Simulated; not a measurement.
Here is a calculation.

File input.yaml:

```yaml
crystal:
  lattice:
    - [0.0, 2.19985822, 2.19985822]
    - [2.19985822, 0.0, 2.19985822]
    - [2.19985822, 2.19985822, 0.0]
  atoms:
    - { symbol: Cr, position: [0.75, 0.75, 0.75], spin: 3.0 }
    - { symbol: "N", position: [0.0, 0.0, 0.0] }
hamiltonian:
  xc: pbesol
  pseudopotentials: { kind: paw }
  dispersion: d4
magnetization:
  spin_polarized: true
kpoints:
  mp_grid: { grid: [10, 10, 10] }
scf:
  occupations: { method: fermi_dirac, width: 0.05 }
output:
  forces: true
  stress: true
  eigenvalues: true
relax:
  f_tol: 0.01
  max_steps: 40
  cell: { stress_tol: 0.05 }
```

Potentials or basis: built-in PAW.

Run with:

```sh
$ dft run input.yaml --threads 2 --pin off --max-ram 5632MiB --backend cpu --events-out ev --progress --plain --runs-dir out
```

(1) Predict the space group after relaxing (to 0.05 Å).

(2) Estimate the relaxed cell.

(3) Predict the relaxed volume.

(4) Predict the band gap on the k mesh.

Answers

(1) F-43m (No. 216).

(2) a = 3.043 Å, b = 3.043 Å, c = 3.043 Å, α = 60.00°, β = 60.00°, γ = 60.00°.

(3) 9.96 Å³/atom.

(4) none (metal or under the smearing width).

Caveat: the pressure holds a Pulay correction of +0.5 GPa for the finite cutoff; a cell with one magnetic atom can't hold antiferromagnetic order, which such compounds often take; pairwise dispersion overbinds metals, which lowers pressure and volume; the PAW data sets come from PBE, with cores solved anew for the run's functional, which leaves a small shift of forces and pressure.

Time and hardware: the PBEsol+D4 cell relaxation behind this (2 atoms in its input) took 30 s of wall time on 2 threads of Arm Neoverse V2, with a peak memory of 0.31 GiB. The host was shared, so the time is rough. The program was a development build.
